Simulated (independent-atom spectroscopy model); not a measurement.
# Electron backscattering and penetration of YbClF

Material: YbClF, density 7.595 g/cm³ (from a DFT-relaxed cell). Monte Carlo simulation with 6000 electron tracks, free-atom Dirac elastic cross sections and the Joy-Luo stopping power; no straggling, secondaries or channelling.

Beam tilt 0° from the normal.

| beam (keV) | backscatter coefficient | mean exit energy / beam energy | depth holding 99 % of tracks (nm) | median deposition depth (nm) | radius holding 90 % of exits (nm) |
| --- | --- | --- | --- | --- | --- |
| 7 | 0.38 | 0.72 | 250 | 73 | 120 |
| 15 | 0.40 | 0.73 | 810 | 240 | 430 |
| 20 | 0.40 | 0.75 | 1300 | 380 | 680 |

Run: 1.2 s of CPU time on 1 thread of Intel(R) Xeon(R) Processor @ 2.60GHz (shared host), peak memory 0.87 GiB.
